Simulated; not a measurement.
A 2-atom cell of BP started from a crystallographic database, relaxed with r2SCAN, was run under altered settings. All numbers are computed, without spin polarisation but where a row says otherwise.

```yaml
crystal:
  lattice:
    - [0.00000, 2.26832, 2.26832]
    - [2.26832, 0.00000, 2.26832]
    - [2.26832, 2.26832, 0.00000]
  atoms:
    - { symbol: B, position: [0.00000, 0.00000, 0.00000] }
    - { symbol: P, position: [0.25000, 0.25000, 0.25000] }
```

The base run's other keys:
```yaml
kpoints:
  mp_grid: { grid: [4, 4, 4] }
hamiltonian:
  xc: hse06
scf:
  occupations: { method: fixed }
  n_extra_bands: 4
```

It takes 9 iterations with 459 plane waves at 420 eV and 8 k points, and leaves a mean stress of -0.35 GPa. The gap over this mesh is 2.095 eV.

Outcomes, with energy and stress as changes against the base:
```tsv
setting	outcome	ΔF (meV/atom)	Δ mean stress (GPa)	gap on the mesh (eV)	iterations
scf.exx.max_outer_iter: 1	refused	–	–	–	–
PBE hybrid, exx coeff 0.35, omega 0.5 1/Å	converged	–	+0.2	1.766	9
scf.exx.max_outer_iter: 2	converged	0.0	0.0	2.095	12
PBE hybrid, exx coeff 0.75, unscreened	converged	–	-5.1	6.030	14
scf.eigensolver.kind: dense	converged	0.0	0.0	2.095	9
basis.ecutrho_ratio: 1	converged, warned	+10.7	-0.2	2.093	9
```
A dash marks a value that wasn't obtained or can't be compared. Stress is positive in compression.

- scf.exx.max_outer_iter: 1. The program doesn't start. Error: invalid value for `scf.exx.max_outer_iter`: an exchange loop that starts behind the semilocal warm-up accepts no state before cycle 2, and this deck runs one: type 2 or more, or drop the key
- PBE hybrid, exx coeff 0.35, omega 0.5 1/Å. That is 35 % exact exchange, screened with ω = 0.5 1/Å, against HSE06's 25 % screened at 0.208 1/Å. The mean stress moves by +0.2 GPa and the gap on the mesh by -0.329 eV (to 1.766). Totals of different functionals aren't comparable.
- PBE hybrid, exx coeff 0.75, unscreened. That is 75 % exact exchange, at all ranges, against HSE06's 25 % screened at 0.208 1/Å. The mean stress moves by -5.1 GPa and the gap on the mesh by +3.935 eV (to 6.030). Totals of different functionals aren't comparable.
- basis.ecutrho_ratio: 1. The free energy moves by +10.7 meV an atom, the mean stress by -0.2 GPa and the gap on the mesh by -0.002 eV (to 2.093). A density grid this coarse aliases the density, so the change is an error. Warned: cutoff below recommended.

Within 1 meV an atom, 0.1 GPa and 0.005 eV of the base stay: scf.exx.max_outer_iter: 2; scf.eigensolver.kind: dense.

The program warns that its thresholds are loose for a hybrid's stress.

The meshes of the hybrids are coarse, so their gaps aren't converged to the digits shown.

Cost: 6 of the runs behind this (inputs of 2 atoms) took 1.6 to 4.1 s of wall time each (median 2.2 s), on 4 threads (processor not recorded). Among them: HSE06 single point, 2.1 s. Launch command: `dft run input.yaml --threads 4 --pin off --max-ram 3686MiB --backend cpu --events-out ev --progress --plain --runs-dir out`. The program was a development build.
